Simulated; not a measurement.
A crystal relaxed with r2SCAN has space group I-42m (No. 121) and a = 5.170 Å, c = 10.368 Å.

```csv
atom,site,x,y,z
Si,4d,0.5000,0.0000,0.2500
Si,2b,0.5000,0.5000,0.0000
Ni,2a,0.0000,0.0000,0.0000
Xx,8i,0.2588,0.2588,0.3814
```

With r2SCAN the valence top lies at Γ and the conduction bottom at M, 0.44 eV higher; the smallest vertical gap, at Γ, is 0.63 eV. HSE06 gives an indirect gap of 0.91 eV, from Γ to Γ–M (0.50 of the way from Γ); the least direct gap is 0.99 eV at Γ. PBE gives an indirect gap of 0.31 eV, from Γ to Γ–M (0.70 of the way from Γ); the least direct gap is 0.52 eV at Γ. Meshes: r2SCAN 8×8×8, HSE06 4×4×4, PBE 8×8×8. r2SCAN's ε∞ is 15.7 along x and y, 16.7 along z.

Question: Which element is Xx?
A. P
B. Sb
C. N
D. As

Answer: A. Xx is P: NiSi3P4 (I-42m) from a database structure. Si has 4 P at 2.28 Å; Si has 4 P at 2.26 Å; Ni has 4 P at 2.15 Å; P has 1 Ni at 2.15 Å and 3 Si at 2.26–2.28 Å.

Spin-unpolarised throughout; all numbers are computed.

The meshes of the hybrids are coarse, so their gaps aren't converged to the digits shown.

Cost: 7 timed runs behind this (inputs of 8 atoms) took 3.9 s to 2.7 min of wall time each (median 11 s), on 4 threads of AMD EPYC 9R45 (Zen 5). For example: PBE band structure, 3.9 s; HSE06 single point, 56 s. The times give a sense of scale, and aren't a controlled comparison. The hosts were shared with other jobs. The program was a development build.
